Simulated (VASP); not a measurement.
# BAs, elastic tensor from stress against strain: which settings are enough?

BAs, F-43m (no. 216), 2 atoms in the cell. R2SCAN, elastic tensor from stress against strain; PAW potentials As, B (PBE set). VASP 6.6.1.

Wanted: bulk modulus within 1.5 %; shear modulus within 3 %; lowest eigenvalue of the elastic tensor within 5 %.

Geometry: relaxed with this functional.

The series start from Plane-wave cutoff (eV): 480; k mesh: 8x8x8; Strain step: 0.005; SCF threshold (eV): 1e-7; Ions under strain: relaxed at each strain. Each series keeps the choices made before it, and each single choice may use up half of a tolerance. Times cover all steps of a run.

## Plane-wave cutoff (eV)

| Plane-wave cutoff (eV) | Bulk modulus (GPa) | Shear modulus (GPa) | Lowest eigenvalue of the elastic tensor (GPa) | Time (s) |
|---|---|---|---|---|
| 320 | 141.9 | 136.6 | 157.1 | 73 |
| 370 | 141.7 | 136.6 | 157 | 74 |
| 420 | 141.8 | 136.7 | 157.2 | 72 |
| 480 | 142.4 | 136.8 | 157.4 | 77 |
| 580 (reference) | 142.3 | 136.9 | 157.5 | 125 |

Chosen: 320, the loosest value from which every tighter one stays within half of the tolerance.

## k mesh

| k mesh | Bulk modulus (GPa) | Shear modulus (GPa) | Lowest eigenvalue of the elastic tensor (GPa) |
|---|---|---|---|
| 4x4x4 | 143.3 | 133.5 | 153.5 |
| 6x6x6 | 142 | 136.2 | 156.4 |
| 8x8x8 | 141.9 | 136.6 | 157.1 |
| 10x10x10 | 141.7 | 136.8 | 157.2 |
| 12x12x12 | 141.6 | 136.9 | 157.3 |
| 14x14x14 (reference) | 141.6 | 136.8 | 157.3 |

Chosen: 6x6x6.

## Strain step

| Strain step | Bulk modulus (GPa) | Shear modulus (GPa) | Lowest eigenvalue of the elastic tensor (GPa) |
|---|---|---|---|
| 0.005 | 142 | 136.2 | 156.4 |
| 0.0025 | 142 | 136.2 | 156.1 |
| 0.01 | 142.1 | 136.1 | 156.4 |
| 0.02 | 141.2 | 136.1 | 156.6 |
| 0.04 | 142.7 | 135.9 | 156.7 |

Chosen: 0.005.

## SCF threshold (eV)

| SCF threshold (eV) | Bulk modulus (GPa) | Shear modulus (GPa) | Lowest eigenvalue of the elastic tensor (GPa) |
|---|---|---|---|
| 1e-6 | 142 | 135.9 | 155.9 |
| 1e-7 | 142 | 136.2 | 156.4 |
| 1e-8 (reference) | 142 | 136.2 | 156.5 |

Chosen: 1e-6.

## Ions under strain

| Ions under strain | Bulk modulus (GPa) | Shear modulus (GPa) | Lowest eigenvalue of the elastic tensor (GPa) | Time (s) |
|---|---|---|---|---|
| relaxed at each strain | 142 | 135.9 | 155.9 | 43 |
| clamped | 142 | 143.8 | 171.3 | 32 |

Chosen: relaxed at each strain.

## All choices together

| Input | Bulk modulus (GPa) | Shear modulus (GPa) | Lowest eigenvalue of the elastic tensor (GPa) |
|---|---|---|---|
| program defaults, k mesh 6x6x6 (naive) | 166 | 133 | 153.1 |
| chosen settings | 142 | 135.9 | 155.9 |
| reference settings throughout | 142.2 | 136.9 | 157.5 |

The tolerance is met.

The naive input against the chosen one: PREC left to the program instead of Accurate; ENCUT left to the program instead of 320; EDIFF left to the program instead of 1e-6; ISMEAR left to the program instead of 0; SIGMA left to the program instead of 0.02; LREAL left to the program instead of no; LASPH left to the program instead of yes.

## The input

INCAR:
```
PREC = Accurate
ENCUT = 320
EDIFF = 1E-6
ISMEAR = 0
SIGMA = 0.02
LREAL = False
LASPH = True
ALGO = Normal
NELM = 120
LWAVE = False
LCHARG = False
METAGGA = R2SCAN
LMIXTAU = True
ISIF = 2
KPAR = 4
IBRION = 2
NSW = 30
EDIFFG = -0.002
```

KPOINTS:
```
Automatic mesh
0
Gamma
  6 6 6
  0 0 0
```

POSCAR.step1:
```
AsB
 1.0000000000000000
     0.0000000000000000    2.3933152976190266    2.3933152976190266
     2.3813487211309314    0.0000000000000000    2.3933152976190266
     2.3813487211309314    2.3933152976190266    0.0000000000000000
 As  B
   1   1
Direct
  0.7499999999999999  0.7500000000000001  0.7500000000000001
  0.0000000000000000  0.0000000000000000  0.0000000000000000
```

POSCAR.step2:
```
AsB
 1.0000000000000000
     0.0000000000000000    2.3933152976190266    2.3933152976190266
     2.4052818741071214    0.0000000000000000    2.3933152976190266
     2.4052818741071214    2.3933152976190266    0.0000000000000000
 As  B
   1   1
Direct
  0.7500000000000000  0.7500000000000000  0.7500000000000000
  0.0000000000000000  0.0000000000000000 -0.0000000000000000
```

POSCAR.step3:
```
AsB
 1.0000000000000000
     0.0000000000000000    2.3873320093749792    2.3873320093749792
     2.3933152976190266   -0.0059832882440476    2.3933152976190266
     2.3933152976190266    2.3933152976190266   -0.0059832882440476
 As  B
   1   1
Direct
  0.7499999999999999  0.7500000000000001  0.7500000000000000
  0.0000000000000000  0.0000000000000000  0.0000000000000000
```

POSCAR.step4:
```
AsB
 1.0000000000000000
     0.0000000000000000    2.3992985858630740    2.3992985858630740
     2.3933152976190266    0.0059832882440476    2.3933152976190266
     2.3933152976190266    2.3933152976190266    0.0059832882440476
 As  B
   1   1
Direct
  0.7500000000000000  0.7499999999999999  0.7500000000000001
  0.0000000000000000  0.0000000000000000 -0.0000000000000000
```

Commands (each step's output is kept before the next begins):
```
cat potpaw_PBE.64/As/POTCAR potpaw_PBE.64/B/POTCAR > POTCAR
cp POSCAR.step1 POSCAR
mpirun -np 4 vasp_std > vasp.out
rm WAVECAR CHG
cp POSCAR.step2 POSCAR
mpirun -np 4 vasp_std > vasp.out
rm WAVECAR CHG
cp POSCAR.step3 POSCAR
mpirun -np 4 vasp_std > vasp.out
rm WAVECAR CHG
cp POSCAR.step4 POSCAR
mpirun -np 4 vasp_std > vasp.out
```

Limits: the cell was relaxed beforehand at a higher cutoff and on a dense mesh; whether these settings would do for relaxing it wasn't tried.

The chosen input took VASP 6.6.1 43 s on 4 cores (Intel Xeon 6975P-C (Granite Rapids)), a shared host.

## An input that fails: stress not computed (ISIF 0)

It runs to its end, but its output holds no elastic tensor.

Changes against the starting input:
```
(all steps)
- ISIF = 2
+ ISIF = 0
```
